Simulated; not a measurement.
**HfSeS: an axial (c/a) deformation path**

This session takes HfSeS and sets out to follow an axial (c/a) deformation at fixed volume.

Program: an electronic-structure code. Level of theory: DFT r2SCAN, scalar-relativistic, plane waves, PAW. These are calculated values, not measurements.

1 further run of the same task is left out (it didn't finish).

### 1 The system as given

Symmetry: P3m1, No. 156, trigonal system. The conventional cell has a = 3.702 Å, b = 3.702 Å, c = 6.283 Å, α = 90.00°, β = 90.00°, γ = 120.00°. Around Hf (site symmetry 3m) lie 3 S at 2.54 Å and 3 Se at 2.67 Å. Around Se (site symmetry 3m) lie 3 Hf at 2.67 Å. Around S (site symmetry 3m) lie 3 Hf at 2.54 Å.

As a file:

```cif
data_structure
_symmetry_space_group_name_H-M 'P 1'
_symmetry_Int_Tables_number 1
_cell_length_a 3.7020
_cell_length_b 3.7020
_cell_length_c 6.2832
_cell_angle_alpha 90.000
_cell_angle_beta 90.000
_cell_angle_gamma 120.000
_cell_volume 74.57
loop_
_atom_site_label
_atom_site_type_symbol
_atom_site_fract_x
_atom_site_fract_y
_atom_site_fract_z
_atom_site_occupancy
Hf1 Hf 0.66667 0.33333 0.98812 1
Se1 Se 0.00000 0.00000 0.24248 1
S1 S 0.33333 0.66667 0.76939 1
```

Source of the structure: the Materials Project (structure only).

### 2 A first look at the start

input.yaml

```yaml
crystal:
  lattice:
    - [3.7020407655, 0.0, 0.0]
    - [-1.8510203827, 3.2060613488, 0.0]
    - [0.0, 0.0, 6.2831612907]
  atoms:
    - { symbol: Hf, position: [0.66666667, 0.33333333, 0.98812109] }
    - { symbol: Se, position: [0.0, 0.0, 0.24248426] }
    - { symbol: S, position: [0.33333333, 0.66666667, 0.76939465] }
basis:
  ecutwfc: 500
kpoints:
  mp_grid: { grid: [6, 6, 4] }
hamiltonian:
  xc: r2scan
scf:
  occupations: { method: gaussian, width: 0.1 }
output:
  forces: true
  stress: true
  eigenvalues: true
```

The run is started by

```
$ dft run input.yaml --threads 1 --pin off --max-ram 1228MiB --backend cpu --events-out ev --progress --plain --runs-dir out
```

Standard output (excerpt; [...] marks lines left out):

```text
[...]
SCF converged after 8 iterations
Free energy (F): -22122.024171 eV
[...]
E sigma→0 (E₀):  -22122.024171 eV
Fermi energy:    9.512004 eV
[...]
--- Forces (eV/Å), atoms counted from 1 ---
  atom   1  Hf    -0.00000000     0.00000000     0.01507259
  atom   2  Se     0.00000000    -0.00000000     0.07808806
  atom   3  S     -0.00000000     0.00000000    -0.09308684
[...]
--- Stress (GPa, compression-positive) ---
        0.803137       0.000000      -0.000000
        0.000000       0.803137       0.000000
       -0.000000      -0.000000       0.589902
  P = ⅓ Tr σ = 0.7321 GPa (7.321 kbar)
--- Band table (eV; the first three rows and the last of 24) ---
[...]
```

Wall time 10 s (1 thread of an x86-64 CPU, shared host); peak memory 0.62 GiB.

The cell is taken as given, not relaxed at this level.

### 3 The undisturbed cell

input.yaml

```yaml
crystal:
  lattice:
    - [3.7020407655, 0.0, 0.0]
    - [-1.8510203827, 3.2060613488, 0.0]
    - [0.0, 0.0, 6.2831612907]
  atoms:
    - { symbol: Hf, position: [0.6666666667, 0.3333333333, 0.98812109] }
    - { symbol: Se, position: [0.0, 0.0, 0.24248426] }
    - { symbol: S, position: [0.3333333333, 0.6666666667, 0.76939465] }
basis:
  ecutwfc: 500
kpoints:
  mp_grid: { grid: [9, 9, 6] }
hamiltonian:
  xc: r2scan
scf:
  occupations: { method: gaussian, width: 0.05 }
output:
  forces: true
  stress: true
  eigenvalues: true
```

The run is started by

```
$ dft run input.yaml --threads 1 --pin off --max-ram 1228MiB --backend cpu --events-out ev --progress --plain --runs-dir out
```

Standard output (excerpt; [...] marks lines left out):

```text
Warning: RAYON_NUM_THREADS=1 ignored (pool sized by the plan → 1); use --threads N
[...]
Pseudopotentials: kind: paw
Pseudopotential: Hf, paw, valence charge 26, recommended cutoff 500 eV (meta_gga), Hf.paw
Pseudopotential: Se, paw, valence charge 16, recommended cutoff 500 eV (meta_gga), Se.paw
Pseudopotential: S, paw, valence charge 6, recommended cutoff 500 eV (meta_gga), S.paw
Functional definition: r2SCAN
[...]
Crystal: 3 atoms, lattice volume = 74.575 Å³
Basis set: ecut = 500 eV, 1907 PW (Γ), exchange–correlation on 108×108×192 points (64 copies of the dense FFT grid, shifted against one another)
Bands: 29, of which v1, the nominal top of the filled ones, is band 24 counted from 1 (23 counted from 0)
Symmetry: 6 space group operations
Space group: P3m1 (ITA 156), of the structure as read, at distance tolerance 4.2e-5 Å
k-points: 62 of 486 (time reversal used)
[...]
SCF iter   1: F=—  HF=-22122.028098 eV  |F-HF|=—  |Δ(HF+E_count)|=         —  Δρ=6.78e-3  dr2=5.58e-2  dr2_τ=5.60e-2  ethr=1.77e-3  ⟨swp⟩=5.9  Hψ=6993  notcnv=0
[...]
SCF iter   8: F=-22122.035324 eV  HF=-22122.035324 eV  |F-HF|=9.68e-10  |Δ(HF+E_count)|=   1.24e-7  Δρ=4.15e-6  dr2=1.70e-8  dr2_τ=1.12e-9  ethr=2.08e-10  ⟨swp⟩=4.3  Hψ=6442  notcnv=0
[...]
SCF converged after 8 iterations
Free energy (F): -22122.035324 eV
[...]
E sigma→0 (E₀):  -22122.035324 eV
Fermi energy:    9.523475 eV
[...]
--- Forces (eV/Å), atoms counted from 1 ---
  atom   1  Hf     0.00000000     0.00000000     0.00466260
  atom   2  Se     0.00000000    -0.00000000     0.09127364
  atom   3  S      0.00000000     0.00000000    -0.09586782
[...]
--- Stress (GPa, compression-positive) ---
        0.660422       0.000000      -0.000000
        0.000000       0.660422       0.000000
       -0.000000      -0.000000       0.644910
  P = ⅓ Tr σ = 0.6553 GPa (6.553 kbar)
--- Band table (eV; the first three rows and the last of 62) ---
[...]
```

Run time: 22 s. Hardware: 1 thread of an x86-64 CPU, shared host; peak memory 0.68 GiB.

Reference values: F = -22122.0353 eV; pressure 0.66 GPa; largest force 0.096 eV/Å; gap on the mesh 1.13 eV.

### 4 Setting up an axial (c/a) deformation path

At fixed volume and fractional coordinates, lengths along (0.000, 0.000, 1.000) are scaled against those across it; ρ is that ratio over its starting value.

### 5 At ρ = 0.850

Edit input.yaml of step 3 so:

```diff
@@ -2,5 +2,5 @@
   lattice:
-    - [3.7020407655, 0.0, 0.0]
-    - [-1.8510203827, 3.2060613488, 0.0]
-    - [0.0, 0.0, 6.2831612907]
+    - [3.9081229795, 0.0, 0.0]
+    - [-1.9540614897, 3.3845337814, 0.0]
+    - [0.0, 0.0, 5.637988151]
   atoms:
```

The run is started by

```
$ dft run input.yaml --threads 1 --pin off --max-ram 1228MiB --backend cpu --events-out ev --progress --plain --runs-dir out
```

Standard output (excerpt; [...] marks lines left out):

```text
Warning: RAYON_NUM_THREADS=1 ignored (pool sized by the plan → 1); use --threads N
[...]
[... 5 set-up lines as earlier in the session ...]
[...]
Crystal: 3 atoms, lattice volume = 74.575 Å³
Basis set: ecut = 500 eV, 1887 PW (Γ), exchange–correlation on 120×120×180 points (64 copies of the dense FFT grid, shifted against one another)
Bands: 29, of which v1, the nominal top of the filled ones, is band 24 counted from 1 (23 counted from 0)
[... 2 set-up lines as earlier in the session ...]
k-points: 62 of 486 (time reversal used)
[...]
SCF iter   1: F=—  HF=-22121.773003 eV  |F-HF|=—  |Δ(HF+E_count)|=         —  Δρ=6.75e-3  dr2=3.85e-2  dr2_τ=5.76e-2  ethr=1.77e-3  ⟨swp⟩=5.5  Hψ=6886  notcnv=0
[...]
SCF iter   8: F=-22121.780932 eV  HF=-22121.780932 eV  |F-HF|=4.91e-10  |Δ(HF+E_count)|=   7.87e-8  Δρ=2.29e-6  dr2=4.06e-9  dr2_τ=6.31e-10  ethr=2.08e-10  ⟨swp⟩=4.2  Hψ=6549  notcnv=0
[...]
SCF converged after 8 iterations
Free energy (F): -22121.780932 eV
[...]
E sigma→0 (E₀):  -22121.780932 eV
Fermi energy:    9.978392 eV
[...]
--- Forces (eV/Å), atoms counted from 1 ---
  atom   1  Hf    -0.00000000    -0.00000000    -0.29407026
  atom   2  Se     0.00000000     0.00000000     0.68245722
  atom   3  S     -0.00000000     0.00000000    -0.38836609
[...]
--- Stress (GPa, compression-positive) ---
       -4.376158      -0.000000      -0.000000
        0.000000      -4.376158      -0.000000
       -0.000000      -0.000000       5.033989
  P = ⅓ Tr σ = -1.2394 GPa (-12.394 kbar)
--- Band table (eV; the first three rows and the last of 62) ---
[...]
```

Run time: 22 s. Hardware: 1 thread of an x86-64 CPU, shared host; peak memory 0.7 GiB.

### 6 ρ = 1.200

Edit input.yaml of step 5 so:

```diff
@@ -2,5 +2,5 @@
   lattice:
-    - [3.9081229795, 0.0, 0.0]
-    - [-1.9540614897, 3.3845337814, 0.0]
-    - [0.0, 0.0, 5.637988151]
+    - [3.4837537407, 0.0, 0.0]
+    - [-1.7418768703, 3.01701924, 0.0]
+    - [0.0, 0.0, 7.0952173798]
   atoms:
```

The run is started by

```
$ dft run input.yaml --threads 1 --pin off --max-ram 1228MiB --backend cpu --events-out ev --progress --plain --runs-dir out
```

Standard output (excerpt; [...] marks lines left out):

```text
Warning: RAYON_NUM_THREADS=1 ignored (pool sized by the plan → 1); use --threads N
[...]
[... 5 set-up lines as earlier in the session ...]
[...]
Crystal: 3 atoms, lattice volume = 74.575 Å³
Basis set: ecut = 500 eV, 1897 PW (Γ), exchange–correlation on 108×108×216 points (64 copies of the dense FFT grid, shifted against one another)
Bands: 29, of which v1, the nominal top of the filled ones, is band 24 counted from 1 (23 counted from 0)
[... 2 set-up lines as earlier in the session ...]
k-points: 62 of 486 (time reversal used)
[...]
SCF iter   1: F=—  HF=-22121.597372 eV  |F-HF|=—  |Δ(HF+E_count)|=         —  Δρ=8.25e-3  dr2=1.32e-1  dr2_τ=5.49e-2  ethr=1.77e-3  ⟨swp⟩=5.9  Hψ=7125  notcnv=0
[...]
SCF iter   8: F=-22121.600407 eV  HF=-22121.600407 eV  |F-HF|=9.26e-9  |Δ(HF+E_count)|=   3.64e-7  Δρ=3.99e-6  dr2=8.77e-9  dr2_τ=8.83e-10  ethr=2.08e-10  ⟨swp⟩=9.3  Hψ=8021  notcnv=0
[...]
SCF converged after 8 iterations
Free energy (F): -22121.600407 eV
[...]
E sigma→0 (E₀):  -22121.599909 eV
Entropy (-TS):   -0.000996 eV (-0.332 meV/atom)
Fermi energy:    9.511740 eV
[...]
--- Forces (eV/Å), atoms counted from 1 ---
  atom   1  Hf    -0.00000000    -0.00000000     0.29364113
  atom   2  Se     0.00000000     0.00000000    -1.26958503
  atom   3  S     -0.00000000     0.00000000     0.97596340
[...]
--- Stress (GPa, compression-positive) ---
        6.722676       0.000000       0.000000
        0.000000       6.722676       0.000000
        0.000000       0.000000      -8.898651
  P = ⅓ Tr σ = 1.5156 GPa (15.156 kbar)
--- Band table (eV; the first three rows and the last of 62) ---
[...]
```

It took 24 s on 1 thread of an x86-64 CPU, shared host; peak memory 0.7 GiB.

### 7 Point ρ = 0.920

Edit input.yaml of step 6 so:

```diff
@@ -2,5 +2,5 @@
   lattice:
-    - [3.4837537407, 0.0, 0.0]
-    - [-1.7418768703, 3.01701924, 0.0]
-    - [0.0, 0.0, 7.0952173798]
+    - [3.8063780559, 0.0, 0.0]
+    - [-1.9031890279, 3.2964200928, 0.0]
+    - [0.0, 0.0, 5.9434246329]
   atoms:
```

The run is started by

```
$ dft run input.yaml --threads 1 --pin off --max-ram 1228MiB --backend cpu --events-out ev --progress --plain --runs-dir out
```

Standard output (excerpt; [...] marks lines left out):

```text
Warning: RAYON_NUM_THREADS=1 ignored (pool sized by the plan → 1); use --threads N
[...]
[... 5 set-up lines as earlier in the session ...]
[...]
Crystal: 3 atoms, lattice volume = 74.575 Å³
Basis set: ecut = 500 eV, 1899 PW (Γ), exchange–correlation on 120×120×180 points (64 copies of the dense FFT grid, shifted against one another)
Bands: 29, of which v1, the nominal top of the filled ones, is band 24 counted from 1 (23 counted from 0)
[... 2 set-up lines as earlier in the session ...]
k-points: 62 of 486 (time reversal used)
[...]
SCF iter   1: F=—  HF=-22121.955949 eV  |F-HF|=—  |Δ(HF+E_count)|=         —  Δρ=6.60e-3  dr2=4.25e-2  dr2_τ=5.64e-2  ethr=1.77e-3  ⟨swp⟩=5.5  Hψ=6953  notcnv=0
[...]
SCF iter   8: F=-22121.963803 eV  HF=-22121.963803 eV  |F-HF|=1.44e-9  |Δ(HF+E_count)|=   7.81e-8  Δρ=2.77e-6  dr2=6.34e-9  dr2_τ=9.86e-10  ethr=2.08e-10  ⟨swp⟩=4.1  Hψ=6550  notcnv=0
[...]
SCF converged after 8 iterations
Free energy (F): -22121.963803 eV
[...]
E sigma→0 (E₀):  -22121.963803 eV
Fermi energy:    9.712294 eV
[...]
--- Forces (eV/Å), atoms counted from 1 ---
  atom   1  Hf    -0.00000000     0.00000000    -0.16821613
  atom   2  Se     0.00000000    -0.00000000     0.49241556
  atom   3  S     -0.00000000     0.00000000    -0.32415615
[...]
--- Stress (GPa, compression-positive) ---
       -1.995354       0.000000      -0.000000
        0.000000      -1.995354      -0.000000
       -0.000000      -0.000000       3.343442
  P = ⅓ Tr σ = -0.2158 GPa (-2.158 kbar)
--- Band table (eV; the first three rows and the last of 62) ---
[...]
```

It took 24 s on 1 thread of an x86-64 CPU, shared host; peak memory 0.7 GiB.

### 8 Point ρ = 1.100

Edit input.yaml of step 7 so:

```diff
@@ -2,5 +2,5 @@
   lattice:
-    - [3.8063780559, 0.0, 0.0]
-    - [-1.9031890279, 3.2964200928, 0.0]
-    - [0.0, 0.0, 5.9434246329]
+    - [3.5862753821, 0.0, 0.0]
+    - [-1.793137691, 3.1058055859, 0.0]
+    - [0.0, 0.0, 6.6953507253]
   atoms:
```

The run is started by

```
$ dft run input.yaml --threads 1 --pin off --max-ram 1228MiB --backend cpu --events-out ev --progress --plain --runs-dir out
```

Standard output (excerpt; [...] marks lines left out):

```text
[...]
SCF converged after 8 iterations
Free energy (F): -22121.924094 eV
[...]
E sigma→0 (E₀):  -22121.924094 eV
Fermi energy:    9.503238 eV
[...]
--- Forces (eV/Å), atoms counted from 1 ---
  atom   1  Hf    -0.00000000    -0.00000000     0.22877273
  atom   2  Se     0.00000000     0.00000000    -0.60180896
  atom   3  S     -0.00000000    -0.00000000     0.37316396
[...]
--- Stress (GPa, compression-positive) ---
        3.991548      -0.000000       0.000000
       -0.000000       3.991548      -0.000000
        0.000000      -0.000000      -3.850931
  P = ⅓ Tr σ = 1.3774 GPa (13.774 kbar)
--- Band table (eV; the first three rows and the last of 62) ---
[...]
```

It took 27 s on 1 thread of an x86-64 CPU, shared host; peak memory 0.68 GiB.

### 9 Results of the scan

Collected from the runs (energy zero: the undisturbed cell):

```
    ρ  ΔE (meV/atom)  pressure (GPa)  gap on the mesh (eV)  space group
0.850           84.8            -1.2                  1.24         P3m1
0.920           23.8            -0.2                  1.36         P3m1
1.000            0.0             0.7                  1.13         P3m1
1.100           37.1             1.4                  0.51         P3m1
1.200          145.0             1.5                  0.00         P3m1
```

Where the gap reads zero, the mesh chosen for the insulator is on the coarse side.

### 10 Summary of results

```
     quantity                        value
highest point  145.0 meV/atom at ρ = 1.200
```

**Reading.** The undisturbed cell stays the lowest of the sampled points. No further minimum shows among the sampled points. The gap on the mesh, 1.13 eV at the start, reads zero at ρ = 1.200. These runs have no spin-orbit coupling; with Hf it would split and shift bands. Layers here are held mostly by dispersion, which this level lacks, so their spacing and the stiffness across them are unreliable there.
